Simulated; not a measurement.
# InHg: the change of pressure and energy less free atoms with volume scale

Periodic Kohn-Sham DFT of a crystal at fixed atoms, scaled to volume_scale times the given cell; pressure positive in compression, energy less spherical unpolarised free atoms, largest_vzz the field gradient of largest size among the nuclei. The results are calculated, by an electronic-structure code.

The cell before it is scaled or strained (space group R-3m, No. 166):
```
cell vectors (Å)
   1.7860     1.0311     4.3893
  -1.7860     1.0311     4.3893
   0.0000    -2.0623     4.3893
atoms (fractions of the cell vectors)
In  0.50000  0.50000  0.50000
Hg  0.00000  0.00000  0.00000
```

Settings of every row: method all-electron LAPW; functional PBEsol; relativity scalar; k mesh 11x11x11; filling fermi-dirac; smearing width 0.05 eV; basis error target 1 meV/atom; nucleus gaussian.

Atom start moment: 0 on all atoms.

Limits: no spin-orbit coupling on heavy atoms.

| row | volume scale | V (Å³/atom) | pressure (GPa) | energy less free atoms (eV/atom) |
| --- | --- | --- | --- | --- |
| 1 | 0.94 | 22.795 | 3.81 | -1.7834 |
| 2 | 0.96 | 23.28 | 2.554 | -1.7929 |
| 3 | 0.98 | 23.765 | 1.472 | -1.799 |
| 4 | 0.99 | 24.008 | 0.986 | -1.8008 |
| 5 | 1 | 24.251 | 0.529 | -1.802 |
| 6 | 1.01 | 24.493 | 0.097 | -1.8024 |
| 7 | 1.02 | 24.735 | ? | ? |
| 8 | 1.04 | 25.22 | -1.058 | -1.8002 |
| 9 | 1.06 | 25.705 | -1.715 | -1.7959 |

Question: what pressure and energy less free atoms should row 7 give?

Worked fit of pressure. Take u = (V_r/V)^(2/3) − 1 with V_r = 24.13 Å³ an atom, which is twice the finite (Eulerian) strain; such expansions in the strain, on which the Birch-Murnaghan equation of state is built, carry the rest volume and the bulk modulus. The shown rows have u = 0.03867, 0.0242, 0.01021, 0.00338, -0.00333, -0.0099, -0.02902, -0.04128. Least squares give pressure = 0.7494 + 68.378 × u + 243.7 × u² + 859 × u³ GPa; a parabola predicts inner rows, each left out in turn, worse (root mean square 0.014 against 0.0078 GPa). The rows lie off it by 0.002, -0.005, -0.002, 0.003, 0.005, 0.001, -0.007, 0.003 (root mean square 0.004 GPa). The pressure vanishes at u = -0.0114, or V = 24.55 Å³ an atom, and there the bulk modulus at fixed shape and fractions is B = −V dP/dV = (2/3)(1 + u) dP/du = 41.6 GPa. Letting shape and atoms relax would as a rule lower it, by much in layered, chain or molecular crystals. The withheld row has u = -0.01637, so the fit gives 0.7494 + 68.378 × (-0.01637) + 243.7 × (-0.01637)² + 859 × (-0.01637)³ = -0.308 GPa.

The calculation gave -0.311 GPa. The fit lies 0.003 GPa (0.054 % of the column's range) above it; its largest miss of a shown row is 0.007 GPa.

Worked fit of energy less free atoms. Take u = (V_r/V)^(2/3) − 1 with V_r = 24.13 Å³ an atom, which is twice the finite (Eulerian) strain; such expansions in the strain, on which the Birch-Murnaghan equation of state is built, carry the rest volume and the bulk modulus. The shown rows have u = 0.03867, 0.0242, 0.01021, 0.00338, -0.00333, -0.0099, -0.02902, -0.04128. Least squares give energy less free atoms = −1.80149 + 0.1749 × u + 7.542 × u² eV/atom; a straight line predicts inner rows, each left out in turn, worse (root mean square 0.004 against 7e-05 eV/atom). The rows lie off it by 0.0000, -0.0001, -0.0001, 0.0000, 0.0000, 0.0001, 0.0000, 0.0000. Its lowest point lies at u = -0.0116, or V = 24.56 Å³ an atom, and the curvature there gives the bulk modulus at fixed shape and fractions, B = (4/9)(1 + u)² E″(u)/V = 42.7 GPa. Letting shape and atoms relax would as a rule lower it, by much in layered, chain or molecular crystals. The withheld row has u = -0.01637, so the fit gives −1.80149 + 0.1749 × (-0.01637) + 7.542 × (-0.01637)² = -1.8023 eV/atom.

The calculation gave -1.8023 eV/atom. The fit meets it to the printed digit.

Cost: 9 timed runs behind this (inputs of 2 atoms) needed 51 to 62 s of wall time each (median 52 s), on one thread of Arm Neoverse V2. Launch command: `dft run input.yaml --threads 1 --pin off --max-ram 3072MiB --backend cpu --events-out ev --progress --plain --runs-dir out`. The hosts were shared, and the program was a development build.
